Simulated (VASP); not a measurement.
# AgI under changes of volume

One of the cells (34.580 Å³/atom); the others are scaled copies at fixed shape and fractional positions:

```xyz
2
Lattice="0.0000 3.2579 3.2579 3.2579 0.0000 3.2579 3.2579 3.2579 0.0000" Properties=species:S:1:pos:R:3 pbc="T T T"
I     4.8869    4.8869    4.8869
Ag    0.0000    0.0000    0.0000
```

Measurements of this composition are mostly on another form, of space group No. 229.

```yaml
Program: VASP 6.6.1
Functional: PBEsol
Potentials_or_basis: VASP PAW PBE potentials, release 64 (I, Ag)
Cutoff: 520 eV
k_mesh: 7 × 7 × 7
Occupations: fermi-dirac, width 0.05 eV
Spin: no spin polarisation
```

| volume (Å³/atom) | energy over the lowest point (meV/atom) | pressure (GPa) |
| --- | --- | --- |
| 31.868 | 9.45 | 2.0 |
| 32.546 | ? | ? |
| 33.224 | 0.00 | 0.3 |
| 34.580 | 3.03 | -1.0 |
| 35.258 | 8.30 | -1.5 |
| 35.936 | 15.69 | -2.0 |

**Question.** What does the run at 32.546 Å³/atom give?

**Answer.** Energy over the lowest point 2.95 meV/atom; pressure 1.1 GPa.

Worked out: A Birch-Murnaghan fit of order 3 (a polynomial in V^(-2/3)) to the other rows has its minimum at 33.53 Å³/atom with B0 = V·E''(V) = 34 GPa and B' = 5.4. It gives 2.96 meV/atom at 32.546 Å³/atom, against the run's 2.95, and -dE/dV = 1.1 GPa, against 1.1.

Energies are extrapolated to zero smearing.

Caveats: the PAW data sets were made with another functional, which shifts forces and pressure a little.

Run times: 6 timed runs behind this (PBEsol equation of state; inputs of 2 atoms) took 12 to 17 s of wall time each (median 14 s), on one MPI rank of Intel Xeon Platinum 8559C (Emerald Rapids). Launch command: `mpirun -np 1 vasp_std > vasp.out`. The hosts were shared with other jobs, which can slow a run.
